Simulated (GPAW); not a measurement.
# NaBi (P4/mmm) in GPAW: equation of state

Aim: energy against volume of NaBi in PBE, for its equilibrium volume and stiffness.

All numbers are computed with GPAW 26.7.0; they aren't measurements. Logs are shortened: lines on timing, memory, paths and dates and some standing lists are left out, and cuts for length are marked. The log counts tension as positive stress, the text compression.

### 1 The crystal as given

It takes space group P4/mmm (No. 123, tetragonal). Conventional cell: a = 3.405 Å, b = 3.405 Å, c = 4.867 Å, α = 90.00°, β = 90.00°, γ = 90.00°. Around Bi (site symmetry 4/mmm) lie 4 Bi at 3.41 Å and 8 Na at 3.42 Å. Na (site symmetry 4/mmm) has 4 Na at 3.41 Å and 8 Bi at 3.42 Å as nearest neighbours.

The cell is a database's computed one.

### 2 Equation of state, PBE

run.py

```python
from ase import Atoms
from ase.eos import EquationOfState
from ase.io import Trajectory
from ase.units import GPa
from gpaw import GPAW, PW

atoms = Atoms(['Bi', 'Na'],
              cell=[[3.40520362, 0.0, 0.0],
                    [0.0, 3.40520362, 0.0],
                    [0.0, 0.0, 4.86713862]],
              scaled_positions=[[0.0, 0.0, 0.0],
                                [0.5, 0.5, 0.5]],
              pbc=True)

traj = Trajectory('eos.traj', 'w')
volumes, energies = [], []
for x in [0.94, 0.96, 0.98, 1.0, 1.02, 1.04, 1.06]:
    a = atoms.copy()
    a.set_cell(atoms.cell * x**(1 / 3), scale_atoms=True)
    calc = GPAW(mode=PW(800),
                xc='PBE',
                kpts={'size': (8, 8, 6), 'gamma': True},
                occupations={'name': 'fermi-dirac', 'width': 0.05},
                nbands=20,
                convergence={'density': 1e-05, 'energy': 1e-05},
                maxiter=150,
                txt=f'eos-{x:.2f}.txt')
    a.calc = calc
    energies.append(a.get_potential_energy(force_consistent=True))
    volumes.append(a.get_volume())
    p = -a.get_stress()[:3].mean() / GPa
    calc.write(f'eos-{x:.2f}.gpw')
    traj.write(a)
    print(f'{x:.2f} {volumes[-1]:10.4f} A^3 {energies[-1]:14.6f} eV {p:9.3f} GPa', flush=True)

v0, e0, B = EquationOfState(volumes, energies, eos='birchmurnaghan').fit()
print(f'V0 = {v0:.4f} A^3, E0 = {e0:.6f} eV, B0 = {B / GPa:.2f} GPa')
```

Potentials or basis: GPAW PAW data sets (gpaw-data 1.2.1), pw.

Command:

```
$ OMP_NUM_THREADS=1 python run.py
```

The program printed:

```text
__  _  _
 | _ |_)|_||  |
 |__||  | ||/\| - 26.7.0

Input parameters:
  mode=PW(ecut=800.0),
  convergence={'density': 1e-05, 'energy': 1e-05},
  kpts=MonkhorstPack(size=(8, 8, 6), gamma=True),
  maxiter=150,
  nbands=20,
  occupations=Occupations(name='fermi-dirac', width=0.05),
  xc=XC(name='PBE')

Diagonalizing LCAO Hamiltonian
Converting LCAO to pw mode
   .-------.
  /|       |
 * |       |
 | |       |
 | |  Na   |
 | |       |
 | .-------.
 |/       /
 Bi------*

Atoms  # Å, Bohr magnetons
|   | symbol |        x |        y |        z |    initial magnetic moments |
|---|--------|----------|----------|----------|-----------------------------|
| 0 |     Bi | 0.000000 | 0.000000 | 0.000000 | ( 0.0000,  0.0000,  0.0000) |
| 1 |     Na | 1.667845 | 1.667845 | 2.383891 | ( 0.0000,  0.0000,  0.0000) |

Unit cell  # Å
| periodic |        x |        y |        z |  lengths |    angles |
|----------|----------|----------|----------|----------|-----------|
|      yes | 3.335690 | 0.000000 | 0.000000 | 3.335690 | 90.000000 |
|      yes | 0.000000 | 3.335690 | 0.000000 | 3.335690 | 90.000000 |
|      yes | 0.000000 | 0.000000 | 4.767781 | 4.767781 | 90.000000 |

Number of symmetries: 16
Symmetry operations  # r_c * U_cc + t_c -> r_c
|    | kind |            matrix            |
|----|------|------------------------------|
|  0 |  E   |  1, 0, 0,  0, 1, 0,  0, 0, 1 |
|  1 |  σ   |  1, 0, 0,  0, 1, 0,  0, 0,-1 |
|  2 |  σ   |  1, 0, 0,  0,-1, 0,  0, 0, 1 |
|  3 |  C2  |  1, 0, 0,  0,-1, 0,  0, 0,-1 |
|  4 |  σ   |  0, 1, 0,  1, 0, 0,  0, 0, 1 |
|  5 |  C2  |  0, 1, 0,  1, 0, 0,  0, 0,-1 |
|  6 |  C4  |  0, 1, 0, -1, 0, 0,  0, 0, 1 |
|  7 |  S4  |  0, 1, 0, -1, 0, 0,  0, 0,-1 |
|  8 |  C4  |  0,-1, 0,  1, 0, 0,  0, 0, 1 |
|  9 |  S4  |  0,-1, 0,  1, 0, 0,  0, 0,-1 |
| 10 |  σ   |  0,-1, 0, -1, 0, 0,  0, 0, 1 |
| 11 |  C2  |  0,-1, 0, -1, 0, 0,  0, 0,-1 |
| 12 |  σ   | -1, 0, 0,  0, 1, 0,  0, 0, 1 |
| 13 |  C2  | -1, 0, 0,  0, 1, 0,  0, 0,-1 |
| 14 |  C2  | -1, 0, 0,  0,-1, 0,  0, 0, 1 |
| 15 |  i   | -1, 0, 0,  0,-1, 0,  0, 0,-1 |

BZ-sampling:
  Number of BZ points: 384
  Number of IBZ points: 60

  Monkhorst-Pack size: [8, 8, 6]
  Monkhorst-Pack shift: [0.0625, 0.0625, 0.08333333333333333]

K-points  # in reciprocal-cell coordinates
|     |                                coordinates |     weight |
|-----|--------------------------------------------|------------|
|   0 | (  0.00000000,   0.00000000,   0.00000000) | 0.00260417 |
|   1 | (  0.00000000,   0.00000000,   0.16666667) | 0.00520833 |
|   2 | (  0.00000000,   0.00000000,   0.33333333) | 0.00520833 |
|   3 | (  0.00000000,   0.00000000,   0.50000000) | 0.00260417 |
|   4 | (  0.12500000,   0.00000000,   0.00000000) | 0.01041667 |
|   5 | (  0.12500000,   0.00000000,   0.16666667) | 0.02083333 |
|   6 | (  0.12500000,   0.00000000,   0.33333333) | 0.02083333 |
|   7 | (  0.12500000,   0.00000000,   0.50000000) | 0.01041667 |
|   8 | (  0.12500000,   0.12500000,   0.00000000) | 0.01041667 |
|   9 | (  0.12500000,   0.12500000,   0.16666667) | 0.02083333 |
| ... |                                            |            |
|  59 | (  0.50000000,   0.50000000,   0.50000000) | 0.00260417 |

Plane wave coefficients: 2760
Cutoff: 800.0 eV

Spin-components: 1 (collinear spins)
Bands:           20
Projectors:      11
Spin-degeneracy: 2
Datatype:        complex128

Density:
  Valence electrons: 22.0
  Components: 1
  Grid points: [24 24 32]
  Charge: 0.0  # |e|

Potential:
  Grid points: [24 24 32]

species:
  Bi:
    name:    Bismuth
    Z:       83.0
    valence: 15
    core:    68
    charge:  0.0  # [|e|]
    compensation charges:
      type: gauss
      rc: 0.38  # [Å]
      lmax: 2
    cutoffs:
      filter: 2.23  # [Å]
      core: 2.33  # [Å]
    projectors
    | kind |    occ | energy [eV] | rcut [Å] |
    |------|--------|-------------|----------|
    |   6s |  2.000 |     -14.385 |    1.286 |
    |   6p |  3.000 |      -4.580 |    1.275 |
    |   5d | 10.000 |     -27.119 |    1.349 |
    |    s |        |      12.827 |    1.286 |
    |    p |        |      22.631 |    1.275 |
    |    d |        |       0.093 |    1.349 |

    Using partial waves for Bi as LCAO basis

  Na:
    name:    Sodium
    Z:       11.0
    valence: 7
    core:    4
    charge:  0.0  # [|e|]
    compensation charges:
      type: gauss
      rc: 0.37  # [Å]
      lmax: 2
    cutoffs:
      filter: 2.17  # [Å]
      core: 2.59  # [Å]
    projectors
    | kind |    occ | energy [eV] | rcut [Å] |
    |------|--------|-------------|----------|
    |   3s |  1.000 |      -2.744 |    1.201 |
    |   2p |  6.000 |     -28.672 |    1.217 |
    |   3p |  0.000 |      -0.743 |    1.217 |
    |    s |        |      24.468 |    1.201 |
    |    d |        |       0.000 |    1.238 |

    Using partial waves for Na as LCAO basis

Reference energy: -589266.993450  # eV

eigensolver:
  PPCG
  Converge bands: occupied
  niter=2

density mixing:
  MSR1-Mixer
  Pratt-step length: 0.05
  Maximum mixing coefficient: 0.75
  Old densities: 10
  SVD Regularization: 0.005
  Good broyden scale: 1.0
  Trust region scale: 1.0
  Backstep threshold: 4.0
  History deletion threshold: 6.0
  Fourier metric: weight=20.0, sigma=0.015

occupation numbers:
  Fermi-Dirac:
    width: 0.0500  # eV

poisson solver:
  ecut: 6400.0  # eV

xc functional:
  name: PBE with 2 nearest neighbor stencil

convergence criteria:
- Maximum integral of absolute [dens]ity change: 1e-05 electrons / valence electron
- Maximum [total energy] change in last 3 cyles: 1e-05 eV / valence electron
- Maximum integral of absolute [eigenst]ate change: 4e-08 eV^2 / valence electron
maximum number of iterations: 150

SCF iterations
|iter     | |      energy | eigst |  dens |
|---------|-|-------------|-------|-------|
|iter:   1| |   -6.604747 | -0.34 |       |
|iter:   2| |   -6.604133 | -2.87 | -1.63 |
|iter:   3| |   -6.586226 | -2.95 | -1.66 |
|iter:   4| |   -6.590144 | -3.44 | -2.13 |
|iter:   5| |   -6.591357 | -4.01 | -2.56 |
|iter:   6| |   -6.591377 | -5.57 | -3.54 |
|iter:   7| |   -6.591381c| -6.59 | -4.16 |
|iter:   8| |   -6.591381c| -7.22 | -4.62 |
|iter:   9| |   -6.591381c| -8.02c| -5.46c|

Converged in 9 steps
Energy contributions relative to reference atoms: (reference = -589266.993450)

Energy contributions:
  Kinetic:          20.147898
  Coulomb:         -17.668169
  Zero:             -1.494820
  External:          0.000000
  Xc:               -7.572912
  Entropy:          -0.006758
  Spinorbit:         0.000000
  ----------------------------
  Free energy:      -6.594761
  Extrapolated:     -6.591381

dipole moment: (-12.972173, -12.972173, -18.541435)  # |e|*Ang

Fermi level: 5.033
Eigenvalues  # (at kpt = [0.000, 0.000, 0.000])
| band index |      eig [eV] | occ [0-2] |
|------------|---------------|-----------|
|          0 |       -19.400 |     2.000 |
|        ... |               |           |
|          2 |       -19.385 |     2.000 |
|          3 |       -17.870 |     2.000 |
|          4 |       -17.647 |     2.000 |
|          5 |       -17.625 |     2.000 |
|          6 |       -17.576 |     2.000 |
|          7 |       -17.576 |     2.000 |
|          8 |        -7.040 |     2.000 |
|          9 |         2.926 |     2.000 |
|         10 |         5.595 |     0.000 |
|         11 |         8.220 |     0.000 |
|         12 |         8.220 |     0.000 |
|         13 |        11.634 |     0.000 |
|         14 |        11.952 |     0.000 |
|         15 |        16.950 |     0.000 |
|         16 |        16.955 |     0.000 |
|         17 |        18.075 |     0.000 |
|        ... |               |           |
|         19 |        18.170 |     0.000 |

No gap
No difference between direct/indirect transitions

Stress tensor  # eV/Ang^3
|         x |         y |         z |
|-----------|-----------|-----------|
| -0.021683 |  0.000000 |  0.000000 |
|  0.000000 | -0.021683 |  0.000000 |
|  0.000000 |  0.000000 | -0.016353 |

# Writing to eos-0.94.gpw (mode='')
```

It took 5.9 min on 1 thread of Arm Neoverse V1, shared host; peak memory 0.4 GiB.

What came out:

```
Equilibrium volume                        : 28.96 Å³/atom
Bulk modulus at fixed shape and positions : 30 GPa
Pressure derivative of the bulk modulus   : 4.4
```

Energy against volume, from the lowest point:
| volume (Å³/atom) | energy (meV/atom) |
| --- | --- |
| 26.525 | 22.28 |
| 27.090 | 12.61 |
| 27.654 | 5.86 |
| 28.218 | 1.75 |
| 28.783 | 0.00 |
| 29.347 | 0.38 |
| 29.911 | 2.67 |

Caveat: the cell was scaled at fixed shape and fractional positions, which overstates the stiffness of a crystal with free parameters, most of all of layers and chains; spin-orbit coupling is left out, which moves the levels of the heavy elements.
